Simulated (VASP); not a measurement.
Here is a VASP 6.6.1 calculation.

File INCAR:

```
SYSTEM = LaCoO3
ALGO = Normal
EDIFF = 1E-6
ENCUT = 520
GGA = PE
ISIF = 2
ISMEAR = 0
ISPIN = 2
LASPH = .True.
LCHARG = .True.
LELF = .True.
LMAXMIX = 6
LORBIT = 11
LREAL = .False.
LVHAR = .True.
LWAVE = .False.
MAGMOM = 0 0 2 2 0 0 0 0 0 0
NELM = 150
PREC = Accurate
SIGMA = 0.014
```

KPOINTS

```
k-points
0
Gamma
  6 6 6
  0 0 0
```

File POSCAR:

```
LaCoO3
1.0
    2.7106652673      1.5650033217      4.3284811391
   -2.7106652673      1.5650033217      4.3284811391
    0.0000000000     -3.1300066435      4.3284811391
La Co O
2 2 6
Direct
    0.7500000000      0.7500000000      0.7500000000
    0.2500000000      0.2500000000      0.2500000000
    0.5000000000      0.5000000000      0.5000000000
    0.0000000000      0.0000000000      0.0000000000
    0.6978500000      0.2500000000      0.8021500000
    0.2500000000      0.8021500000      0.6978500000
    0.8021500000      0.6978500000      0.2500000000
    0.3021500000      0.7500000000      0.1978500000
    0.7500000000      0.1978500000      0.3021500000
    0.1978500000      0.3021500000      0.7500000000
```

Potentials or basis: VASP PAW PBE potentials, release 64 (La, Co, O).

Command:

```sh
$ cat potpaw_PBE.64/La/POTCAR potpaw_PBE.64/Co/POTCAR potpaw_PBE.64/O/POTCAR > POTCAR
$ mpirun -np 1 vasp_std > vasp.out
```

Q: Predict the largest force.

A: 0.117 eV/Å.

Q: Predict the net moment.

A: 1.19 μB per cell.

Q: Estimate the pressure.

A: 4.4 GPa.

Q: Estimate the site moments.

A: La +0.01; Co +0.52; O +0.01 μB.

Stress tensor (GPa, compression positive):
```
4.45 0.00 0.00
0.00 4.45 0.00
0.00 0.00 4.19
```

Caveat: semilocal functionals often make such compounds metallic where correlation or magnetic order opens a gap, which also shifts bond lengths. Spin-orbit coupling is left out, which matters for the levels of La.

The PBE single point behind this (10 atoms in its input) took 11 min of wall time on one MPI rank of Intel Xeon Platinum 8488C (Sapphire Rapids). The host was shared with other jobs, which can slow a run.
